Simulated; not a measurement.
# Structure search for GdNbO4

Theory: DFT PBE, scalar-relativistic, plane waves, PAW. All cells share a 420 eV cutoff and Γ-centred k meshes spaced at most about 0.3 Å⁻¹ (about 0.25 or finer for metals, 2π included). Spin is collinear.

The zero of energy is the elements' standard structures at the same level (O₂ as a molecule); no fitted shifts are applied.

All energies are static (0 K, no zero-point motion). Larger cells and other orderings weren't all tried, so the list isn't exhaustive. No dispersion correction is applied, so the spacing and binding between layers, chains or molecules are poorly described (P6mm), and this can change margins and order among such cells. Kohn–Sham gaps at this level usually fall short of measured ones. The zero gap of P6mm may come from the functional, which often closes small gaps. The 4f shell of Gd is treated without a Hubbard U, which places its levels poorly. Another magnetic order may lie lower.

Invented guesses and database cells were relaxed alike, and ends that match in structure, energy and magnetic state were merged. ΔE counts from the first row. Coordination counts O atoms around Gd and Nb (those within 1.25 times the shortest such distance or 1.15 times the sum of covalent radii; a plus sign parts nearer from farther groups; the shortest distance is added where it is long for a bond). The ends were matched against large subsets of the Crystallography Open Database and the Materials Project, so a missing match doesn't prove that a structure is unreported.

```tsv
#	reached from	type and space group	atoms	Å³/atom	coordination	ΔE (meV/atom)	gap on mesh (eV)	moments	in databases
1	a Materials Project cell	C2/c (No. 15)	12	13.0	Gd 8, Nb 4+2	0	3.22	parallel, 6.8 μB	Materials Project
2	random cell	P-43m (No. 215)	6	17.0	Gd 4, Nb 4	236	3.24	parallel, 6.8 μB	no match
3	random cell	F-43m (No. 216)	6	18.9	Gd 12 from 3.2 Å, Nb 4	1349	0.23	parallel, 6.7 μB	no match
4	random cell	P6mm (No. 183)	6	21.1	Gd 1, Nb 1+6	2002	0.00	parallel, 6.5 μB	no match
```

The lowest: Space group C2/c (No. 15), monoclinic, a = 7.227 Å, b = 11.240 Å, c = 5.172 Å, β = 132.0°. Gd is surrounded by 8 O at 2.37–2.45 Å, 8 Nb at 3.62–3.93 Å, 4 Gd at 3.84–3.87 Å and 4 O at 3.91–3.95 Å; Nb has 4 O at 1.86–1.92 Å, 2 O at 2.56 Å, 2 O at 3.09 Å, 2 Nb at 3.56 Å, 8 Gd at 3.62–3.93 Å and 2 O at 3.91 Å; O on its first site has 1 Nb at 1.92 Å and 2 Gd at 2.39–2.45 Å; O on its second site is surrounded by 1 Nb at 1.86 Å and 2 Gd at 2.37–2.44 Å. Its energy over the elements is −3.133 eV/atom. Whether it is stable depends on the other phases of the system, which aren't compared here. Materials Project cells can be hypothetical, and an observed structure of this formula, if there is one, may be missing.

```yaml
crystal:
  lattice:
    - [3.61364, -5.62020, 0.00000]
    - [3.61364, 5.62020, 0.00000]
    - [-3.46045, 0.00000, 3.84370]
  atoms:
    - { symbol: Gd, position: [0.12795, 0.87205, 0.75000] }
    - { symbol: Gd, position: [0.87205, 0.12795, 0.25000] }
    - { symbol: Nb, position: [0.60904, 0.39096, 0.75000] }
    - { symbol: Nb, position: [0.39096, 0.60904, 0.25000] }
    - { symbol: O, position: [0.28658, 0.21930, 0.30731] }
    - { symbol: O, position: [0.78070, 0.71342, 0.19269] }
    - { symbol: O, position: [0.71342, 0.78070, 0.69269] }
    - { symbol: O, position: [0.21930, 0.28658, 0.80731] }
    - { symbol: O, position: [0.86548, 0.44861, 0.65963] }
    - { symbol: O, position: [0.55139, 0.13451, 0.84037] }
    - { symbol: O, position: [0.13451, 0.55139, 0.34037] }
    - { symbol: O, position: [0.44861, 0.86548, 0.15963] }
```

The second: Space group P-43m (No. 215), cubic, a = 4.675 Å. Gd is surrounded by 4 O at 2.19 Å; Nb is surrounded by 4 O at 1.86 Å; O is surrounded by 1 Nb at 1.86 Å and 1 Gd at 2.19 Å. Counting O atoms around Gd and Nb, the first has Gd 8, Nb 4+2 and the second has Gd 4, Nb 4. Shaken at random and relaxed again, row 2 came back. Cells without such a test can be saddle points. Some structure types and database cells were kept out of the candidates from the start, so a known form may be missing.
